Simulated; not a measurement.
NbSnS₂, relaxation

Run with:

```bash
dft run input.yaml --threads 2 --pin off --max-ram 3584MiB --backend cpu --events-out ev --progress --plain --runs-dir out
```

The input file (plane waves):

```yaml
crystal:
  lattice:
    - [3.34679251, 0.0, 0.0]
    - [-1.67339626, 2.89840891, 0.0]
    - [0.0, 0.0, 17.48910529]
  atoms:
    - { symbol: S, position: [0.0, 0.0, 0.16] }
    - { symbol: S, position: [0.0, 0.0, 0.66] }
    - { symbol: S, position: [0.0, 0.0, 0.34] }
    - { symbol: S, position: [0.0, 0.0, 0.84] }
    - { symbol: Nb, position: [0.3333, 0.6667, 0.25] }
    - { symbol: Nb, position: [0.6666, 0.3333, 0.75] }
    - { symbol: Sn, position: [0.0, 0.0, 0.0] }
    - { symbol: Sn, position: [0.0, 0.0, 0.5] }
  symmetry: { tolerance: 0.0003 }
kpoints:
  mp_grid: { grid: [12, 12, 2], shift: [0, 0, 0] }
magnetization:
  spin_polarized: false
scf:
  occupations: { method: fermi_dirac }
  lower_state_search: "off"
hamiltonian:
  pseudopotentials: { kind: paw }
  xc: r2scan
basis:
  ecutwfc: 500
  fft_grid_basis: typed
relax:
  max_steps: 80
  cell: { p_target: 0.0 }
  f_tol: 0.03
output:
  forces: true
  stress: true
  eigenvalues: true
  bader: true
  populations: true
  elf: true
  write_potential: true
  volumetric_format: npy
  dos:
    e_range: [-12, 8]
    de: 0.05
    projected: { site_lists: { Nb: [Nb], S: [S], Sn: [Sn] } }
  write_density: true
checkpoint:
  read: saved_state
```

Origin of the cell: a database entry, scaled a little.

The smearing width isn't typed, so it takes its default of 0.1 eV.

The saved state is a converged single point of the same cell.

Steps («new basis» is an SCF on plane waves selected anew at the same cell):

```json
{"step": "1", "ΔF (meV/atom)": "0.0", "max force component (eV/Å)": "0.345", "P (GPa)": "-1.25", "volume (Å³)": "169.65", "SCF iterations": "7", "step was": "accepted"}
{"step": "2", "ΔF (meV/atom)": "-1.0", "max force component (eV/Å)": "0.216", "P (GPa)": "0.40", "volume (Å³)": "169.15", "SCF iterations": "6", "step was": "accepted"}
{"step": "3", "ΔF (meV/atom)": "-2.0", "max force component (eV/Å)": "0.003", "P (GPa)": "0.12", "volume (Å³)": "168.54", "SCF iterations": "6", "step was": "accepted"}
{"step": "4", "ΔF (meV/atom)": "-2.0", "max force component (eV/Å)": "0.004", "P (GPa)": "-0.04", "volume (Å³)": "168.85", "SCF iterations": "6", "step was": "accepted"}
{"step": "5", "ΔF (meV/atom)": "-2.0", "max force component (eV/Å)": "0.004", "P (GPa)": "-0.04", "volume (Å³)": "168.85", "SCF iterations": "6", "step was": "new basis"}
```

The starting structure.

Space group P6_3/mmc (No. 194); the run's cell has a = 3.347 Å, b = 3.347 Å, c = 17.489 Å, α = 90.00°, β = 90.00°, γ = 120.00°. Shortest distances: Nb–S 2.49 Å, S–Sn 2.80 Å, S–S 3.15 Å, Nb–Nb 3.35 Å, Sn–Sn 3.35 Å.

The relaxed structure.

Space group P6_3/mmc (No. 194); the run's cell has a = 3.345 Å, b = 3.345 Å, c = 17.424 Å, α = 90.00°, β = 90.00°, γ = 120.00°. Shortest distances: Nb–S 2.48 Å, S–Sn 2.80 Å, S–S 3.10 Å, Nb–Nb 3.35 Å, Sn–Sn 3.35 Å.

```
CELL_PARAMETERS angstrom
3.34511 0.00000 0.00000
-1.67255 2.89695 0.00000
0.00000 0.00000 17.42428
ATOMIC_POSITIONS crystal
S 0.00000 0.00000 0.16095
S 0.00000 0.00000 0.66095
S 0.00000 0.00000 0.33905
S 0.00000 0.00000 0.83905
Nb 0.33333 0.66667 0.25000
Nb 0.66667 0.33333 0.75000
Sn 0.00000 0.00000 0.00000
Sn 0.00000 0.00000 0.50000
```

```yaml
Free_energy_lowered_by: 2.0 meV/atom
Volume_change: -0.47 %
Final_pressure: -0.04 GPa
Relaxation_steps_listed: 5
Formation_energy_elements_under_the_same_functional_gases_as_molecules_uncorrected: -0.981 eV/atom
Gap_on_the_mesh: none (metal)
```

Caveats: no moments, though an odd count or open d shells may carry them; the relaxation held the start's symmetry, so the end may be a saddle point.

The run took 2.4 min on 2 threads of Arm Neoverse V1 (shared host), peak memory 0.96 GiB, from a saved density.
